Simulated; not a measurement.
Run this with the DFT code, driven from Python and show what comes out.

Script `lihs.py`:
```python
from dataclasses import dataclass

import dft as az
from ase import Atoms
from ase.data import atomic_numbers
from ase.neighborlist import neighbor_list
import numpy as np
from pymatgen.core import Structure
import spglib


@dataclass(frozen=True)
class RunConfig:
    kmesh: tuple[int, ...] = (3, 4, 4)
    functional: str = "PBEsol"
    force_tol: float = 0.02


settings = RunConfig()

def edges_and_angles(cell):
    cell = np.asarray(cell)
    a, b, c = np.linalg.norm(cell, axis=1)
    cosines = cell[1] @ cell[2] / (b * c), cell[0] @ cell[2] / (a * c), cell[0] @ cell[1] / (a * b)
    return (a, b, c, *np.degrees(np.arccos(cosines)))

system = (
    az.Lattice.from_parameters(6.15687, 5.61841, 5.51478, alpha=90, beta=90, gamma=90)
    .space_group(40, hermann_mauguin="Ama2")
    .atom("Li", (0.5, 0.0, 0.50166))
    .atom("H", (0.25, 0.5748, 0.55829))
    .atom("S", (0.75, 0.26171, 0.73705))
    .primitive()
)

setup = (
    system.calculation()
    .kpoints(*settings.kmesh)
    .functional(settings.functional)
    .occupations(az.OccupationsMethod.FIXED)
    .relax(force_tolerance=settings.force_tol, fix_cell=["c", "angles"])
)
steps = []


def follow(event):
    if event["event"] != "relax_step":
        return
    row = event["data"]
    steps.append(row)
    print(f"step {row['step']:3d}  E = {row['lagrangian_ev']:.5f} eV  largest force component = {row['allowed_force_max_ev_ang']:.4f} eV/A  P = {row['pressure_gpa']:.3f} GPa")


res = setup.session().plan(threads=1).execute(on_event=follow)
r = res.report

first, last = steps[0], steps[-1]
symbols = [site.symbol for site in res.lattice.sites]
print(f"energy gained {first['lagrangian_ev'] - last['lagrangian_ev']:.4f} eV in {len(steps) - 1} steps")
for label, vectors in (("before", first["cell_ang"]), ("after", res.lattice.cell_ang)):
    print(label, "a b c (A) {:.4f} {:.4f} {:.4f}  angles {:.2f} {:.2f} {:.2f}".format(*edges_and_angles(vectors)), f" V = {abs(np.linalg.det(vectors)):.3f} A^3")
print("final stress xx yy zz (GPa, compression positive):", np.round(np.diag(r["stress_gpa"]), 3) + 0.0)

final = Atoms(symbols, positions=last["positions_ang"], cell=res.lattice.cell_ang, pbc=True)
i, j, d = neighbor_list("ijd", final, 4.5)
print("neighbours within 1.1 times the shortest distance of each atom (A)")
for atom in range(len(final)):
    near = [m for m in np.argsort(d) if i[m] == atom]
    shell = [m for m in near if d[m] < 1.1 * d[near[0]]]
    print(f"{symbols[atom]}{atom} ({len(shell)}):", ", ".join(f"{symbols[j[m]]} {d[m]:.3f}" for m in shell))

fractions = [site.position_frac for site in res.lattice.sites]
numbers = [atomic_numbers[s] for s in symbols]
for tolerance in (1e-3, 1e-2, 1e-1):
    print(f"space group at {tolerance} A:", spglib.get_spacegroup((res.lattice.cell_ang, fractions, numbers), symprec=tolerance))

for key in ("converged", "n_iterations", "n_electrons", "n_kpoints", "n_pw", "n_symmetry_ops", "free_energy_ev", "fermi_energy_ev"):
    print(f"{key:18s} {r[key]}")

final = Structure(res.lattice.cell_ang, [s.symbol for s in res.lattice.sites], [s.position_frac for s in res.lattice.sites])
for index, (site, neighbours) in enumerate(zip(final, final.get_all_neighbors(5.5))):
    first = min(n.nn_distance for n in neighbours)
    shell = [n for n in neighbours if n.nn_distance < 1.15 * first]
    mean = sum(n.nn_distance for n in shell) / len(shell)
    print(f"atom {index} {site.specie.symbol}: {len(shell)} neighbours within 1.15 of the shortest distance, mean {mean:.3f} A")
```

Running `python lihs.py` prints:
```text
DeckWarning: basis.ecutwfc = 420 eV, auto-derived from the records' recommended cutoffs: set by Li (normal level)
step   1  E = -2211.68213 eV  largest force component = 0.2240 eV/A  P = -0.383 GPa
step   2  E = -2211.69397 eV  largest force component = 0.0972 eV/A  P = -0.219 GPa
step   3  E = -2211.69735 eV  largest force component = 0.0095 eV/A  P = -0.002 GPa
step   4  E = -2211.69743 eV  largest force component = 0.0077 eV/A  P = -0.024 GPa
step   5  E = -2211.69747 eV  largest force component = 0.0034 eV/A  P = -0.025 GPa
step   6  E = -2211.69662 eV  largest force component = 0.0030 eV/A  P = -0.031 GPa
energy gained 0.0145 eV in 5 steps
before a b c (A) 6.1569 3.9363 3.9363  angles 88.93 90.00 90.00  V = 95.383 A^3
after a b c (A) 6.0764 3.8858 3.8858  angles 90.41 90.00 90.00  V = 91.747 A^3
final stress xx yy zz (GPa, compression positive): [ 0.008 -0.028 -0.074]
neighbours within 1.1 times the shortest distance of each atom (A)
Li0 (4): S 2.463, S 2.463, S 2.475, S 2.475
Li1 (4): S 2.463, S 2.463, S 2.475, S 2.475
H2 (1): S 1.360
H3 (1): S 1.360
S4 (1): H 1.360
S5 (1): H 1.360
space group at 0.001 A: Ama2 (40)
space group at 0.01 A: Ama2 (40)
space group at 0.1 A: Ama2 (40)
converged          True
n_iterations       5
n_electrons        20.0
n_kpoints          14
n_pw               1801
n_symmetry_ops     4
free_energy_ev     -2211.6966229640648
fermi_energy_ev    1.1611292434090499
atom 0 Li: 4 neighbours within 1.15 of the shortest distance, mean 2.469 A
atom 1 Li: 4 neighbours within 1.15 of the shortest distance, mean 2.469 A
atom 2 H: 1 neighbours within 1.15 of the shortest distance, mean 1.360 A
atom 3 H: 1 neighbours within 1.15 of the shortest distance, mean 1.360 A
atom 4 S: 1 neighbours within 1.15 of the shortest distance, mean 1.360 A
atom 5 S: 1 neighbours within 1.15 of the shortest distance, mean 1.360 A
```
(Warnings from the package without file and line.)

Absolute energies stand on the zero of these potentials, so only differences at equal settings mean something. A total without «per atom» is that of the cell as typed. Part of the cell is held or a pressure is applied, so the end point needn't be the zero-pressure lattice. The Fermi level of a run with fixed occupations marks the highest occupied state on its mesh, not mid-gap. Only differences from the Fermi energy are physical; the zero of the scale is a convention. Energies along a relaxation are free energies. Rows at an unchanged volume are solved on a plane-wave basis chosen afresh for that cell, so the energy jumps there and such rows are no steps of the walk. Edges and angles are those of the cell as typed, here a primitive one, not of the conventional cell. The structure is a deposited one; some such entries were measured under pressure or heat, so a shift against it needn't be the functional's error alone. Timing: 12 s on 1 thread of Arm Neoverse V1 (shared host), peak memory 0.42 GiB.
